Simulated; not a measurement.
InSb: stiffness from a series of strains

```
CELL_PARAMETERS angstrom
5.35700 0.00000 0.00000
0.00000 5.71200 0.00000
0.00000 0.00000 3.06300
ATOMIC_POSITIONS crystal
In 0.00000 0.00000 0.00000
In 0.50000 0.50000 0.00000
Sb 0.50000 0.00000 0.83500
Sb 0.00000 0.50000 0.16500
```

Atom numbers follow the list: In1, In2, Sb3, Sb4.

The cell comes from COD entry 1525500, which wasn't checked; take it as a given geometry.

Spin–orbit coupling is left out, though it moves levels of the heavy atoms by tenths of an eV or more.

These are results of an electronic-structure code, DFT, PBE, all-electron LAPW, scalar-relativistic, not measurements.

Numerical set-up: a Γ-centred 6×6×11 k mesh, Fermi–Dirac smearing of 0.08 eV, basis error target 1 meV/atom, no spin polarisation.

The strain is applied along the Cartesian axes of the cell as listed (the other components stay zero). Fractional coordinates are held (clamped ions).

σ is the change of stress from the unstrained cell, whose pressure is 17.87 GPa (positive in compression); in σ tension is positive, so slopes are stress–strain coefficients at that pressure. In a metal the k mesh adds noise.

Only quantities that a quadratic follows smoothly over the whole series are listed; rougher ones are left out.

```csv
εzz,σzz (GPa),σxx (GPa)
-0.0300,-5.89,-2.07
-0.0200,-3.63,-1.39
-0.0100,-1.68,-0.69
0.0000,0.00,0.00
0.0100,1.40,0.71
0.0300,3.64,2.17
```

Fit the series and read off the stiffness at zero strain.

Least-squares fits y = p0 + p1 x + p2 x² to the rows give σzz (GPa): p1 = 158, p2 = -1200; σxx (GPa): p1 = 70.6, p2 = 52. So C33 = 158 GPa and C13 = 71 GPa, for these axes.

One run, at εzz = 0.0200, is withheld. Predict its row.

The fits give 2.66, 1.44; the run gave 2.58, 1.44.

Timing: 7 timed runs behind this (inputs of 4 atoms) took 2.1 to 2.7 min of wall time each (median 2.4 min), on one thread of Arm Neoverse V1 or Arm Neoverse V2 (where recorded). Some hosts were shared, so the times are rough. The program was a development build.
